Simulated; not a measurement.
## In2GaAs3: a faulty run and its cure

The input below was meant for crystalline In2GaAs3, with PBEsol, plane waves and PAW.

```yaml
crystal:
  lattice:
    - [-2.140184, 2.140184, 9.060064]
    - [2.140184, -2.140184, 9.060064]
    - [2.140184, 2.140184, -9.060064]
  atoms:
    - { symbol: In, position: [0.336756, 0.336756, 0.0] }
    - { symbol: In, position: [0.25, 0.75, 0.5] }
    - { symbol: Ga, position: [0.0, 0.0, 0.0] }
    - { symbol: As, position: [0.663244, 0.663244, 0.0] }
    - { symbol: As, position: [0.575475, 0.075475, 0.5] }
    - { symbol: As, position: [0.924525, 0.424525, 0.5] }
basis:
  ecutwfc: 420
kpoints:
  mp_grid: { grid: [12, 12, 12] }
hamiltonian:
  xc: pbesol
scf:
  occupations: { method: gaussian, width: 0.1 }
  max_iter: 54
output:
  forces: true
  stress: true
  eigenvalues: true
```

Command:

```bash
dft run input.yaml --threads 1 --pin off --max-ram 2560MiB --backend cpu --events-out ev --progress --plain --runs-dir out
```

Output, shortened (HF is the Harris–Foulkes energy, dr2 the density residual in eV):

```text
Pseudopotential: In, paw, valence charge 13, recommended cutoff 420 eV (normal)
Pseudopotential: Ga, paw, valence charge 13, recommended cutoff 420 eV (normal)
Pseudopotential: As, paw, valence charge 15, recommended cutoff 420 eV (normal)
Crystal: 6 atoms, lattice volume = 165.994 Å³
Basis set: ecut = 420 eV, 3223 PW (Γ), FFT grids on a1+a3, a2+a3, a3, exchange–correlation on 60×60×128 points (8 copies of the dense FFT grid, shifted against one another)
Bands: 51, of which v1, the nominal top of the filled ones, is band 42 counted from 1 (41 counted from 0)
Symmetry: 4 space group operations
Space group: Imm2 (ITA 44), of the structure as read, at distance tolerance 5.5e-5 Å
k-points: 280 of 1728 (time reversal used)
PAW frozen core: In, regenerated for the run's functional, and the local potential with it (the file was generated under x = pbe(κ = 0.804, μ = 0.2195), c = pbe(β = 0.0667))
PAW frozen core: Ga, regenerated for the run's functional, and the local potential with it (the file was generated under x = pbe(κ = 0.804, μ = 0.2195), c = pbe(β = 0.0667))
PAW frozen core: As, regenerated for the run's functional, and the local potential with it (the file was generated under x = pbe(κ = 0.804, μ = 0.2195), c = pbe(β = 0.0667))
Initial density: superposition of atomic densities, corrected by the library's trained network
SCF iter   1: HF=-29232.945965 eV  Δρ=3.79e-3  dr2=4.04e-2
SCF iter   2: HF=-29232.943301 eV  Δρ=2.93e-3  dr2=3.40e-2
SCF iter   3: HF=-29232.934022 eV  Δρ=3.54e-4  dr2=5.64e-4
SCF iter   4: HF=-29232.933900 eV  Δρ=1.32e-4  dr2=5.26e-5
SCF iter   5: HF=-29232.933881 eV  Δρ=2.93e-5  dr2=3.98e-6
SCF iter   6: HF=-29232.933881 eV  Δρ=1.07e-5  dr2=4.35e-7
SCF iter   7: F=-29232.933881 eV  HF=-29232.933881 eV  Δρ=3.26e-6  dr2=1.94e-8
SCF 1 converged in 7 iterations: F = -29232.933881 eV  dr2 = 1.94e-8
SCF converged after 7 iterations
Free energy (F): -29232.933881 eV
E sigma→0 (E₀):  -29232.931655 eV
Entropy (-TS):   -0.004452 eV (-0.742 meV/atom)
Fermi energy:    7.609548 eV
--- Forces (eV/Å), atoms counted from 1 ---
  atom   1  In     0.00000000     0.00000000     1.17174178
  atom   2  In     0.00000000     0.00000000    -1.09269278
  atom   3  Ga     0.00000000     0.00000000    -0.09672019
  atom   4  As     0.00000000     0.00000000    -1.20918763
  atom   5  As     0.00000000     0.00000000     0.96971367
  atom   6  As     0.00000000     0.00000000     0.25714170
--- Stress (GPa, compression-positive) ---
       -0.982203       0.000000       0.000000
        0.000000      -1.219621       0.000000
        0.000000       0.000000      -0.899595
  P = ⅓ Tr σ = -1.0338 GPa (-10.338 kbar)
```

Question: What is the cause?
A. An atom listed twice
B. Two atoms' positions swapped
C. A smearing that washes the moments out
D. Spin-orbit coupling without non-collinear spin
E. A cutoff far under the potentials' need

Answer: B. Two unlike atoms sit on each other's sites. The cure is the atoms on their own sites.

Fix (which also takes the iteration limit of the reference run):

```diff
 crystal:
   atoms:
-    - { symbol: In, position: [0.25, 0.75, 0.5] }
+    - { symbol: In, position: [0.663244, 0.663244, 0.0] }
-    - { symbol: As, position: [0.663244, 0.663244, 0.0] }
+    - { symbol: As, position: [0.25, 0.75, 0.5] }
 scf:
-  max_iter: 54
```

With the mended input the run converges and gives no gap, a largest force of 0.044 eV/Å. The faulty run's energy lay 234 meV per atom higher.

The mended run took 5.7 min on 1 thread of Intel(R) Xeon(R) Processor @ 2.50GHz (Skylake/Cascade Lake) (shared host), peak memory 1.1 GiB.